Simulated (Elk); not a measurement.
# Bands of Mg

```xyz
1
Lattice="3.0503 0.0000 0.0000 -1.5251 2.6416 0.0000 0.0000 0.0000 3.0448" Properties=species:S:1:pos:R:3 pbc="T T T"
Mg    0.0000    0.0000    0.0000
```

The cell is the one relaxed in the Materials Project (mp-1055956), not relaxed further here; entries there can be hypothetical.

Computed with DFT, PBE, all-electron APW+lo, Dirac cores, scalar-relativistic bands in Elk 11.2.3 with local patches.

Sampling and basis: a Γ-centred 11×11×9 k mesh, Fermi–Dirac smearing of 0.0272 eV, R·Kmax = 8 on the mean sphere radius, lmax = 10, no spin polarisation; local orbitals for empty d or f shells were added to the species files; no run of a second program bears this one out, and levels, gaps and moments can depend on Elk's basis and start.

Points in fractions of the reciprocal vectors of this cell: Γ (0, 0, 0), M (0.5, 0, 0), K (0.333, 0.333, 0), A (0, 0, 0.5), L (0.5, 0, 0.5), H (0.333, 0.333, 0.5). The path joins them by straight lines in the order Γ–M–K–Γ–A–L–H–A–L; legs that retrace an earlier one aren't tabulated. Energies are in eV from the Fermi level.

Problem. List the levels at H between -5 and 5 eV.

Solution. 3.06 (×2), 3.71, 4.80 (×2).

Problem. List the levels at L between -5 and 5 eV.

Solution. 1.49, 2.41, 3.03, 3.06.

Problem. List the levels at K between -5 and 5 eV.

Solution. 0.08 (×2), 0.92.

Problem. What is the band gap?

Solution. none: bands cross the Fermi level, a metal.

The Elk run behind this needed 10 s on one thread of Intel Xeon 6975P-C (Granite Rapids). Launch command: `OMP_NUM_THREADS=1 elk`. The host was shared with other jobs, which can slow a run.
